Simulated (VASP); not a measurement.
# AlP (F-43m) in VASP: notebook, part 2 of 2

VASP 6.6.1. Earlier steps stand in the parts before.

## (4) Single point, PBEsol

Contents of INCAR:

```
SYSTEM = AlP
PREC     = Accurate       ! precision mode
ENCUT    = 500            ! plane-wave cutoff, eV
EDIFF    = 1E-6           ! SCF threshold, eV
ISMEAR   = -1             ! smearing method
SIGMA    = 0.05           ! smearing width, eV
LREAL    = .False.        ! projectors in reciprocal space
LASPH    = .True.         ! aspherical terms in the spheres
NELM     = 120            ! most SCF steps
ALGO     = Normal         ! electronic algorithm
ISIF     = 2              ! what is computed and relaxed
LWAVE    = .False.        ! write WAVECAR
LCHARG   = .False.        ! write CHGCAR
GGA      = PS             ! functional
NBANDS   = 11             ! bands
GGA_COMPAT= .False.
```

Contents of KPOINTS:

```
Automatic mesh
0
Gamma
  6 6 6
  0 0 0
```

Contents of POSCAR:

```
AlP
1.0
    0.0000000000      2.7255000000      2.7255000000
    2.7255000000      0.0000000000      2.7255000000
    2.7255000000      2.7255000000      0.0000000000
P Al
1 1
Direct
    0.7500000000      0.7500000000      0.7500000000
    0.0000000000      0.0000000000      0.0000000000
```

Potentials or basis: VASP PAW PBE potentials, release 64 (P, Al).

On the command line:

```console
$ cat potpaw_PBE.64/P/POTCAR potpaw_PBE.64/Al/POTCAR > POTCAR
$ mpirun -np 1 vasp_std > vasp.out
```

OUTCAR:

```text
SYSTEM = AlP
   PREC = Accurate
   ENCUT = 500
   EDIFF = 1E-6
   ISMEAR = -1
   LREAL = .False.
   LASPH = .True.
   NELM = 120
   ISIF = 2
   GGA = PS

 ion  position               nearest neighbor table
   1  0.750  0.750  0.750-   2 2.36   2 2.36   2 2.36   2 2.36
   2  0.000  0.000  0.000-   1 2.36   1 2.36   1 2.36   1 2.36

  LATTYP: Found a face centered cubic cell.
 ALAT       =     5.4510000000

  Lattice vectors:

 A1 = (   0.0000000000,   2.7255000000,   2.7255000000)
 A2 = (   2.7255000000,   0.0000000000,   2.7255000000)
 A3 = (   2.7255000000,   2.7255000000,   0.0000000000)

Analysis of symmetry for initial positions (statically):
=====================================================================
 Subroutine PRICEL returns:
 Original cell was already a primitive cell.

 Routine SETGRP: Setting up the symmetry group for a
 face centered cubic supercell.

 Subroutine GETGRP returns: Found 24 space group operations
 (whereof 24 operations were pure point group operations)
 out of a pool of 48 trial point group operations.

The static configuration has the point symmetry T_d .

Analysis of symmetry for dynamics (positions and initial velocities):
=====================================================================
 Subroutine PRICEL returns:
 Original cell was already a primitive cell.

 Routine SETGRP: Setting up the symmetry group for a
 face centered cubic supercell.

 Subroutine GETGRP returns: Found 24 space group operations
 (whereof 24 operations were pure point group operations)
 out of a pool of 48 trial point group operations.

The dynamic configuration has the point symmetry T_d .

 Subroutine INISYM returns: Found 24 space group operations
 (whereof 24 operations are pure point group operations),
 and found     1 'primitive' translations

----------------------------------------------------------------------------------------

                                     Primitive cell

  volume of cell :      40.4919

  direct lattice vectors                    reciprocal lattice vectors
     0.000000000  2.725500000  2.725500000    -0.183452578  0.183452578  0.183452578
     2.725500000  0.000000000  2.725500000     0.183452578 -0.183452578  0.183452578
     2.725500000  2.725500000  0.000000000     0.183452578  0.183452578 -0.183452578

  length of vectors
     3.854439064  3.854439064  3.854439064     0.317749185  0.317749185  0.317749185

  position of ions in fractional coordinates (direct lattice)
     0.750000000  0.750000000  0.750000000
     0.000000000  0.000000000  0.000000000

  ion indices of the primitive-cell ions
   primitive index   ion index
                 1           1
                 2           2

----------------------------------------------------------------------------------------

 KPOINTS: Automatic mesh

Automatic generation of k-mesh.
 Grid dimensions read from file:
 generate k-points for:    6    6    6

 Generating k-lattice:

  Cartesian coordinates                     Fractional coordinates (reciprocal lattice)
    -0.030575430  0.030575430  0.030575430     0.166666667  0.000000000  0.000000000
     0.030575430 -0.030575430  0.030575430     0.000000000  0.166666667  0.000000000
     0.030575430  0.030575430 -0.030575430     0.000000000  0.000000000  0.166666667

  Length of vectors
     0.052958198  0.052958198  0.052958198

  Shift w.r.t. Gamma in fractional coordinates (k-lattice)
     0.000000000  0.000000000  0.000000000

 Subroutine IBZKPT returns following result:
 ===========================================

 Found     16 irreducible k-points:

 Following reciprocal coordinates:
            Coordinates               Weight
  0.000000  0.000000  0.000000      1.000000
  0.166667  0.000000  0.000000      8.000000
  0.333333  0.000000  0.000000      8.000000
  0.500000  0.000000  0.000000      4.000000
  0.166667  0.166667  0.000000      6.000000
  0.333333  0.166667  0.000000     24.000000
[... 8 lines left out ...]
 -0.333333  0.333333  0.166667     24.000000
 -0.333333  0.500000  0.166667     12.000000
   k-points           NKPTS =     16   k-points in BZ     NKDIM =     16   number of bands    NBANDS=     11
   number of dos      NEDOS =    301   number of ions     NIONS =      2
   total plane-waves  NPLWV =  21952
   dimension x,y,z NGX =    28 NGY =   28 NGZ =   28
   dimension x,y,z NGXF=    56 NGYF=   56 NGZF=   56
   ions per type =               1   1
   NGX,Y,Z   is equivalent  to a cutoff of  12.08, 12.08, 12.08 a.u.
   NGXF,Y,Z  is equivalent  to a cutoff of  24.15, 24.15, 24.15 a.u.
 SYSTEM =  AlP
   PREC   = accura    normal or accurate (medium, high low for compatibility)
   ISTART =      0    job   : 0-new  1-cont  2-samecut
   ICHARG =      2    charge: 1-file 2-atom 10-const
   ISPIN  =      1    spin polarized calculation?
   LNONCOLLINEAR =      F non collinear calculations
   LSORBIT =      F    spin-orbit coupling
   LASPH  =      T    aspherical Exc in radial PAW
   ENCUT  =  500.0 eV  36.75 Ry    6.06 a.u.   7.03  7.03  7.03*2*pi/ulx,y,z
   NELM   =    120;   NELMIN=  2; NELMDL= -5     # of ELM steps
   EDIFF  = 0.1E-05   stopping-criterion for ELM
   LREAL  =      F    real-space projection
   EDIFFG = 0.1E-04   stopping-criterion for IOM
   NSW    =      0    number of steps for IOM
   IBRION =     -1    ionic relax: 0-MD 1-quasi-New 2-CG
   NFREE  =      0    steps in history (QN), initial steepest desc. (CG)
   ISIF   =      2    stress and relaxation
   ISYM   =      2    0-nonsym 1-usesym 2-fastsym
   POTIM  = 0.5000    time-step for ionic-motion
   TEBEG  =    0.0;   TEEND  =   0.0 temperature during run
   PSTRESS=    0.0 pullay stress
   NELECT =       8.0000    total number of electrons
   NUPDOWN=      -1.0000    fix difference up-down
   EMIN   =  10.00;   EMAX   =-10.00  energy-range for DOS
   EFERMI =   0.00;   METHOD = LEGACY
   ISMEAR =    -1;   SIGMA  =   0.05  broadening in eV -4-tet -1-fermi 0-gaus
   EFERMI_NEDOS =   21; number of points for ismear=-14 and -15
   IALGO  =     38    algorithm
   IMIX   =      4    mixing-type and parameters
     AMIX     =   0.40;   BMIX     =  1.00
     AMIX_MAG =   1.60;   BMIX_MAG =  1.00
  volume/ion in A,a.u.               =      20.25       136.63
  Fermi-wavevector in a.u.,A,eV,Ry     =   0.953488  1.801831 12.369596  0.909140
  Thomas-Fermi vector in A             =   2.082148
   LORBIT       =      0    0 simple, 1 ext, 2 COOP (PROOUT), +10 PAW based schemes
   GGA     = PS    functional components
   LHFCALC =     F    Hartree Fock is set to
   AEXX    =    0.0000 exact exchange contribution
   IVDW    =     0    specifies the selected vdW correction
   LEPSILON=     F    determine dielectric tensor
   LRPA    =     F    only Hartree local field effects (RPA)
 non-spin polarized calculation
  energy-cutoff  :      500.00
  volume of cell :       40.49
 maximum number of plane-waves:      1056
   NGX = 13   NGY = 13   NGZ = 13

 number of electron       8.0000000 magnetization

 Free energy of the ion-electron system (eV)
  ---------------------------------------------------
  ext. energy  EPLUGINS =         0.00000000
  ---------------------------------------------------
  free energy    TOTEN  =       -10.98532232 eV

  energy without entropy =      -10.98532229  energy(sigma->0) =      -10.98532230

 E-fermi :   5.2994     XC(G=0):  -9.3822

 val. band max:        4.5858662405   @ k =   0.0000   0.0000   0.0000
 cond. band min:       6.0106003578   @ k =   0.5000   0.5000   0.0000
 fundamental gap:      1.4247341173
 Fermi energy:         5.2994261488

 k-point     1 :       0.0000    0.0000    0.0000
  band No.  band energies     occupation
      1      -6.9713      2.00000
      2       4.5859      2.00000
      3       4.5859      2.00000
      4       4.5859      2.00000
      5       7.8296      0.00000
      6       9.1014      0.00000
      7       9.1014      0.00000
      8       9.1014      0.00000
      9      13.3911      0.00000
     10      13.3911      0.00000
     11      14.7133      0.00000
[... 197 lines left out ...]
 k-point    16 :      -0.3333    0.5000    0.1667
  band No.  band energies     occupation
      1      -4.5459      2.00000
      2      -0.4970      2.00000
      3       1.6154      2.00000
      4       1.8569      2.00000
      5       7.7869      0.00000
      6       8.8271      0.00000
      7      12.1794      0.00000
      8      12.5542      0.00000
      9      15.7882      0.00000
     10      16.5711      0.00000
     11      17.7992      0.00000

------------------------ aborting loop because EDIFF is reached ----------------------------------------

  FORCE on cell =-STRESS in cart. coord.  units (eV):
  Direction    XX          YY          ZZ          XY          YZ          ZX
  --------------------------------------------------------------------------------------
  -------------------------------------------------------------------------------------
  Total        0.2595583      0.2595583      0.2595583      0.0000000      0.0000000      0.0000000
  in kB       10.2701519     10.2701519     10.2701519      0.0000000      0.0000000      0.0000000
  external PRESSURE =      10.2701519 kB  Pullay stress =       0.0000000 kB

 VOLUME and BASIS-vectors are now :
 -----------------------------------------------------------------------------
  energy-cutoff  :      500.00
  volume of cell :       40.49
      direct lattice vectors                 reciprocal lattice vectors
     0.000000000  2.725500000  2.725500000    -0.183452578  0.183452578  0.183452578
     2.725500000  0.000000000  2.725500000     0.183452578 -0.183452578  0.183452578
     2.725500000  2.725500000  0.000000000     0.183452578  0.183452578 -0.183452578

 POSITION                                       TOTAL-FORCE (eV/Angst)
 -----------------------------------------------------------------------------------
      4.08825      4.08825      4.08825        -0.000000     -0.000000     -0.000000
      0.00000      0.00000      0.00000         0.000000      0.000000      0.000000
 -----------------------------------------------------------------------------------
    total drift:                               -0.000000     -0.000000     -0.000000

  FREE ENERGIE OF THE ION-ELECTRON SYSTEM (eV)
  ---------------------------------------------------
  free  energy   TOTEN  =       -10.9853223187 eV

  energy  without entropy=      -10.9853222903  energy(sigma->0) =      -10.98532230
```

It took 9.4 s on 1 thread of Intel Xeon 8259CL, shared host; peak memory 0.15 GiB.

Results:

- Free energy: -10.9853 eV
- Pressure: 1.0 GPa
- Band gap on the k mesh: 1.42 eV, indirect (least direct gap 3.24 eV)

Levels at points of the mesh, in eV from the valence-band top:
```
           k point  band 2  band 3  band 4  band 5  band 6  band 7
(0.00, 0.00, 0.00)    0.00    0.00    0.00    3.24    4.52    4.52
(0.50, 0.00, 0.00)   -5.61   -0.77   -0.77    2.75    4.75    4.75
(0.50, 0.50, 0.00)   -5.36   -2.14   -2.14    1.42    2.36   11.03
```

Caveat: the PAW data sets were made with another functional, which shifts forces and pressure a little.

## (5) Summary

```tsv
level	potentials or basis	k mesh	gap on the mesh (eV)	pressure (GPa)
LDA	VASP PAW LDA potentials, release 64 (P, Al)	12 × 12 × 12	1.43	-0.8
PBEsol	VASP PAW PBE potentials, release 64 (P, Al)	8 × 8 × 8	1.43	1.0
PBEsol	VASP PAW PBE potentials, release 64 (P, Al)	6 × 6 × 6	1.42	1.0
```

Alike in all rows: task single point; no spin polarisation; cell as given; cutoff (eV) 500; smearing fermi-dirac 0.05 eV.

Caveats: the PAW data sets were made with another functional, which shifts forces and pressure a little (some runs).

Total energies depend on the potentials used, so only differences within one code and one set of settings carry meaning.

## (6) How close it comes

Step 2. A measured gap of AlP is 2.505 eV (indirect; 4.2 K; a printed reference work, data compilation); the calculated 1.43 eV misses it by -1.07 eV. The value is that of LDA on a finite k mesh, which can miss the band edges, without temperature or zero-point motion. Semilocal functionals fall short of measured gaps as a rule.

Step 3. Against the measured gap of AlP, 2.505 eV (indirect; 4.2 K; a printed reference work, data compilation), the calculated 1.43 eV is off by -1.08 eV. The value is that of PBEsol on a finite k mesh, which can miss the band edges, without temperature or zero-point motion. Semilocal functionals fall short of measured gaps as a rule.

Step 4. Measured gap of AlP: 2.505 eV (indirect; 4.2 K; a printed reference work, data compilation). This calculation gives 1.42 eV (-1.08 eV). The value is that of PBEsol on a finite k mesh, which can miss the band edges, without temperature or zero-point motion. Semilocal functionals fall short of measured gaps as a rule.
